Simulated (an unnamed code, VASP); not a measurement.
# Two plane-wave programs on H4C

Contents of INCAR:

```
SYSTEM = H4C
ALGO = Normal
EDIFF = 1E-6
ENCUT = 520
GGA = PE
ISIF = 2
ISMEAR = 0
IVDW = 12
LASPH = .TRUE.
LCHARG = .TRUE.
LELF = .TRUE.
LREAL = .FALSE.
LVHAR = .TRUE.
LWAVE = .FALSE.
NBANDS = 12
NELM = 100
PREC = Accurate
SIGMA = 0.05
```

Contents of KPOINTS:

```
k-points
0
G
  6 6 6
  0 0 0
```

POSCAR

```
H4C
1.0
   -2.5532924213      2.5532924213      2.4045569405
    2.5532924213     -2.5532924213      2.4045569405
    2.5532924213      2.5532924213     -2.4045569405
H C
4 1
Direct
    0.0000000000      0.0000000000      0.7463128700
    0.7463128700      0.0000000000      0.0000000000
    0.0000000000      0.7463128700      0.0000000000
    0.2536871300      0.2536871300      0.2536871300
    0.0000000000      0.0000000000      0.0000000000
```

Input for the unnamed code:

```yaml
crystal:
  lattice:
    - [-2.5532924213, 2.5532924213, 2.4045569405]
    - [2.5532924213, -2.5532924213, 2.4045569405]
    - [2.5532924213, 2.5532924213, -2.4045569405]
  atoms:
    - { symbol: H, position: [0.0, 0.0, 0.74631287] }
    - { symbol: H, position: [0.74631287, 0.0, 0.0] }
    - { symbol: H, position: [0.0, 0.74631287, 0.0] }
    - { symbol: H, position: [0.25368713, 0.25368713, 0.25368713] }
    - { symbol: C, position: [0.0, 0.0, 0.0] }
basis:
  ecutwfc: 420
kpoints:
  mp_grid: { grid: [6, 6, 6] }
hamiltonian:
  xc: pbe
  dispersion: d3bj
scf:
  occupations: { method: gaussian, width: 0.05 }
output:
  forces: true
  stress: true
  eigenvalues: true
```

Change from the starting cell: strain +0.030 along x and y, -0.030 along z, atoms carried along.

Alike in both runs: task single point; functional PBE; dispersion D3(BJ); k mesh 6 × 6 × 6; occupations gaussian, width 0.05 eV; no spin polarisation.

|  | VASP | unnamed code |
| --- | --- | --- |
| version | VASP 6.6.1 | unnamed code |
| potentials or method | VASP PAW PBE potentials, release 64 (H, C) | scalar-relativistic, plane waves, PAW |
| plane-wave cutoff (eV) | 520 | 420 |
| valence electrons in the cell | 8 | 8 |

The unnamed code gave:

| Quantity | Value |
| --- | --- |
| gap on the k mesh at the Fermi level (eV) | 7.34 |
| least direct gap on the mesh (eV) | 7.34 |
| pressure (GPa) | -0.9 |
| largest component of the traceless stress (GPa) | 1.36 |
| rms of the force components (eV/Å) | 0.151 |

Problem. What did VASP give for the same quantities?

Solution. gap on the k mesh at the Fermi level (eV): 7.33; least direct gap on the mesh (eV): 7.33; pressure (GPa): -1.0; largest component of the traceless stress (GPa): 1.36; rms of the force components (eV/Å): 0.146.

Atom by atom the forces differ by 0.012 eV/Å (rms over components).

A k mesh can miss the band edges.

Cost of the runs:

|  | unnamed code | VASP |
| --- | --- | --- |
| wall time | 1.8 s | not given |
| run on | 1 thread | 1 core |
| processor | not recorded | Intel Xeon 6975P-C (Granite Rapids) |
| launch command | `dft run input.yaml --threads 1 --pin off --max-ram 1228MiB --backend cpu --events-out ev --progress --plain --runs-dir out` | `mpirun -np 1 vasp_std > vasp.out` |

Each run was timed once on a host shared with other jobs, which can slow it. A time includes anything else that the run computed. The unnamed code was a development build.
